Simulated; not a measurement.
**As2S3: a single-point run**

Aim: the field gradients at the nuclei of As2S3, from a sound single-point run.

Computed with an electronic-structure code (Kohn-Sham DFT, with the functional, basis and potentials that each input names (as first typed), unless a step's input says otherwise).

## (1) The system as given

It takes space group P2_1/c (No. 14, monoclinic). Conventional cell: a = 4.472 Å, b = 10.042 Å, c = 12.199 Å, α = 90.00°, β = 110.99°, γ = 90.00°. Around As (site symmetry 1) lie 3 S at 2.25 to 2.29 Å. As (site symmetry 1) has 3 S at 2.27 to 2.29 Å as nearest neighbours. S (site symmetry 1) is surrounded by 2 As at 2.29 Å. S (site symmetry 1) has 2 As at 2.27 to 2.28 Å as nearest neighbours. S (site symmetry 1) has 2 As at 2.25 to 2.27 Å as nearest neighbours.

Structure file:

```xyz
20
Lattice="4.4718 0.0000 0.0000 0.0000 10.0422 0.0000 -4.3702 0.0000 11.3893" Properties=species:S:1:pos:R:3 pbc="T T T"
As   -0.6390    1.8072    5.8870
As   -1.4444    6.8283   11.1969
As    0.7407    8.2350    5.5023
As    1.5460    3.2139    0.1924
As   -2.8482    3.0861    8.3556
As    0.7647    8.1072    8.7283
As    2.9498    6.9561    3.0337
As   -0.6631    1.9350    2.6610
S     0.3802    2.1268   10.0163
S    -2.4637    7.1479    7.0677
S    -0.2786    7.9154    1.3730
S     2.5653    2.8943    4.3216
S    -2.1564    1.1191    7.4492
S     0.0730    6.1402    9.6348
S     2.2580    8.9231    3.9401
S     0.0287    3.9020    1.7545
S     2.2569    1.2956    1.1398
S     0.0298    6.3167    4.5548
S    -2.1553    8.7466   10.2495
S     0.0719    3.7255    6.8345
```

## (2) Running it

input.yaml

```yaml
crystal:
  lattice:
    - [4.4717905678, 0.0, 0.0]
    - [0.0, 10.0421885642, 0.0]
    - [-4.3701588343, 0.0, 11.3893019108]
  atoms:
    - { symbol: As, position: [0.36223744, 0.1799592, 0.51689135] }
    - { symbol: As, position: [0.63776256, 0.6799592, 0.98310865] }
    - { symbol: As, position: [0.63776256, 0.8200408, 0.48310865] }
    - { symbol: As, position: [0.36223744, 0.3200408, 0.01689135] }
    - { symbol: As, position: [0.08004458, 0.30731486, 0.73364005] }
    - { symbol: As, position: [0.91995542, 0.80731486, 0.76635995] }
    - { symbol: As, position: [0.91995542, 0.69268514, 0.26635995] }
    - { symbol: As, position: [0.08004458, 0.19268514, 0.23364005] }
    - { symbol: S, position: [0.94448664, 0.21178372, 0.87944811] }
    - { symbol: S, position: [0.05551336, 0.71178372, 0.62055189] }
    - { symbol: S, position: [0.05551336, 0.78821628, 0.12055189] }
    - { symbol: S, position: [0.94448664, 0.28821628, 0.37944811] }
    - { symbol: S, position: [0.1569627, 0.11144353, 0.65405181] }
    - { symbol: S, position: [0.8430373, 0.61144353, 0.84594819] }
    - { symbol: S, position: [0.8430373, 0.88855647, 0.34594819] }
    - { symbol: S, position: [0.1569627, 0.38855647, 0.15405181] }
    - { symbol: S, position: [0.60250956, 0.12901243, 0.10007808] }
    - { symbol: S, position: [0.39749044, 0.62901243, 0.39992192] }
    - { symbol: S, position: [0.39749044, 0.87098757, 0.89992192] }
    - { symbol: S, position: [0.60250956, 0.37098757, 0.60007808] }
kpoints:
  mp_grid: { grid: [7, 3, 3] }
scf:
  occupations: { method: fermi_dirac, width: 0.02 }
  max_iter: 60
hamiltonian:
  xc: pbe
  pseudopotentials: { kind: paw }
  hubbard: { sites: [{ species: As, l: p, u_eff: 40.0 }] }
output:
  forces: true
  stress: true
  populations: true
  efg:
    quadrupole_moments_barn: { As: 0.311, S: -0.0694 }
    contact_densities: true
```

Command:

```sh
dft run input.yaml --threads 1 --pin off --max-ram 3072MiB --backend cpu --events-out ev --progress --plain --runs-dir out
```

**Question.** How will this run end, and is anything wrong with its input?

This run ends as converged. It gives a pressure of 27 GPa and a largest force of 5.4 eV/Å, which is large; a structure far from rest gives such values too, whatever the setting.

In the input, hamiltonian.hubbard.sites is [{species: As, l: p, u_eff: 40.0}]. The U is far outside the few eV that correlated shells need; it reshapes the shell's occupations.

The test: delete hamiltonian.hubbard.sites.

Timing: of two timed runs behind this (inputs of 20 atoms), the shorter took 71 s of wall time and the longer 4.5 min, on one thread (processor not recorded). The program was a development build.
